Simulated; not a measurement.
Cell and atoms are relaxed with the symmetry kept. Start:

```
Cs Hg Br
1.0
     5.77000    0.00000    0.00000
     0.00000    5.77000    0.00000
     0.00000    0.00000    5.77000
Cs Hg Br
1 1 3
Direct
  0.00000 0.00000 0.00000
  0.50000 0.50000 0.50000
  0.00000 0.50000 0.50000
  0.50000 0.00000 0.50000
  0.50000 0.50000 0.00000
```

Level of theory: DFT PBE, scalar-relativistic, plane waves, PAW.

Cutoff 420 eV; k points 6×6×6 on the computed 5-atom cell (Γ-centred); Gaussian smearing, width 0.10 eV; no spin polarisation.

Problem. What does it relax to?

Solution. The volume goes down by 1.86 Å³/atom to 36.56 Å³/atom, and the energy falls by 6.1 meV/atom. Final structure:
```cif
data_structure
_symmetry_space_group_name_H-M 'Pm-3m'
_symmetry_Int_Tables_number 221
_cell_length_a 5.6751
_cell_length_b 5.6751
_cell_length_c 5.6751
_cell_angle_alpha 90.000
_cell_angle_beta 90.000
_cell_angle_gamma 90.000
_cell_volume 182.78
loop_
_atom_site_label
_atom_site_type_symbol
_atom_site_symmetry_multiplicity
_atom_site_Wyckoff_symbol
_atom_site_fract_x
_atom_site_fract_y
_atom_site_fract_z
_atom_site_occupancy
Cs1 Cs 1 a 0.00000 0.00000 0.00000 1
Hg1 Hg 1 b 0.50000 0.50000 0.50000 1
Br1 Br 3 c 0.00000 0.50000 0.50000 1
```

Spin–orbit coupling is left out, which can shift energies with elements as heavy as these.

Symmetry holds off the tilts and polar distortions that many cubic perovskites undergo.

A run of the PBE cell relaxation behind this (5 atoms in its input) needed 29 s of wall time on one thread of Arm Neoverse V2. The command was `dft run input.yaml --threads 1 --pin off --max-ram 2560MiB --backend cpu --events-out ev --progress --plain --runs-dir out`. The host was shared with other jobs. The program was a development build.
